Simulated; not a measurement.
## Electric field gradients in NaTaO₃

The cell is a Materials Project structure (computed, not necessarily an observed phase), atoms as given.

Space group Cmcm (No. 63); a = 7.7255, b = 7.8077, c = 7.8203 Å.

```
site  Wyckoff  site symmetry       x       y       z
 Na1       4c            m2m  0.5000  0.5118  0.2500
 Na3       4c            m2m  0.5000  0.0024  0.2500
  Ta       8d             -1  0.2500  0.7500  0.5000
  O9       8g            ..m  0.7084  0.7435  0.2500
 O13       8f            m..  0.5000  0.2916  0.0404
 O17       8e            2..  0.2935  0.0000  0.5000
```

One atom of each set is listed; the run and its k-mesh use a cell of 20 atoms with edges of 5.49, 5.49, 7.82 Å.

The numbers come from a DFT calculation (r2SCAN, plane waves and PAW, scalar-relativistic, 500 eV cutoff, Γ-centred 4×4×3 k-points, Fermi–Dirac smearing 0.02 eV).

Conventions: |V_zz| ≥ |V_yy| ≥ |V_xx|, η = (V_xx − V_yy)/V_zz, C_Q = eQV_zz/h.

23Na: I = 3/2, Q = 104.0 mb; ¹⁸¹Ta: I = 7/2, Q = 3170 mb; 17O: I = 5/2, Q = -25.58 mb. Q values from Pyykkö, Mol. Phys. 116, 1328 (2018).

Q: What field gradients does the calculation give at each kind of site?

A: 

```csv
site,atoms,first shell,V_zz (10²¹ V/m²),η,C_Q (MHz)
Na1,2,4 O at 2.38–2.42 Å; also 8 O at 2.74–3.08 Å,-1.07,0.78,-2.69
Na3,2,12 O at 2.52–3.23 Å,0.56,0.64,1.40
Ta,4,6 O at 1.98 Å,0.84,0.76,64.3
O9,4,"2 Ta at 1.98 Å, 1 Na at 2.42 Å; also 3 Na at 2.58–3.08 Å",1.74,0.16,-1.08
O13,4,"2 Ta at 1.98 Å, 1 Na at 2.38 Å; also 3 Na at 2.74–3.23 Å",1.74,0.35,-1.08
O17,4,"2 Ta at 1.98 Å, angle 160°; also 4 Na at 2.52–3.00 Å",1.66,0.19,-1.03
```

At O17 V_zz points along the line of its two bonds (within 2°).

Without spin–orbit coupling the gradients at and beside Ta can be off by some per cent, at some sites by more. With these PAW files V_zz is typically within 2 to 3 % of all-electron values, but misses above 10 % occur on Ta.

Hardware: 1 thread of Arm Neoverse V1 (aarch64; 8 cores open to the job, memory cap 3.0 GiB, no GPU), a shared host with a load of 0.3 a core. Wall time 71 s, CPU time 72 s, peak memory 1.1 GiB.
